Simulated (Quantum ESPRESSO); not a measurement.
The system is CaOsO3.

```
CELL_PARAMETERS angstrom
3.95216 0.00000 0.00000
0.00000 3.95216 0.00000
0.00000 0.00000 3.95216
ATOMIC_POSITIONS crystal
Os 0.50000 0.50000 0.50000
Ca 0.00000 0.00000 0.00000
O 0.00000 0.50000 0.50000
O 0.50000 0.00000 0.50000
O 0.50000 0.50000 0.00000
```

The cell comes from a database or a generator and needn't be the stable form of this composition.

* Program: Quantum ESPRESSO 7.5
* Task: single point
* Functional: PBE
* Potentials or basis: SSSP 1.3 efficiency PBE
* Cutoff: 748 eV
* Density cutoff: 5987 eV
* k mesh: 7 × 7 × 7
* Occupations: fermi-dirac, width 0.05 eV
* Spin: no spin polarisation

On this cell: pressure -2.7 GPa; largest force zero by symmetry; band gap on the k mesh none (metal or under the smearing width).

The same run follows on a disturbed copy (atoms moved at random, drawn with an rms of 0.05 Å):

```
Os Ca O
1.0
     3.95216    0.00000    0.00000
     0.00000    3.95216    0.00000
     0.00000    0.00000    3.95216
Os Ca O
1 1 3
Direct
  0.50327 0.50312 0.49716
  0.99386 0.99575 0.00033
  0.00080 0.49415 0.49871
  0.51732 0.99735 0.51190
  0.50929 0.50531 0.99168
```

What changes?

The energy (extrapolated to zero smearing) moves by +3.4 meV/atom; pressure -2.5 GPa; largest force 0.682 eV/Å; band gap on the k mesh none (metal or under the smearing width).

Forces in eV/Å, atoms in the order of the input:
```
Os  -0.180 -0.563 -0.342
Ca  -0.107  0.023 -0.068
O    0.335  0.035 -0.083
O   -0.024  0.495 -0.091
O   -0.024  0.010  0.583
```

Stress tensor (GPa, compression positive):
```
-2.96  0.14 -0.05
 0.14 -1.73 -0.02
-0.05 -0.02 -2.86
```

Run times: of two timed runs behind this (PBE single point; inputs of 5 atoms), the shorter took 64 s of wall time and the longer 5.2 min, on one thread of Arm Neoverse V1. Launch command: `OMP_NUM_THREADS=1 pw.x -in pw.in > pw.out`. The hosts were shared with other jobs.
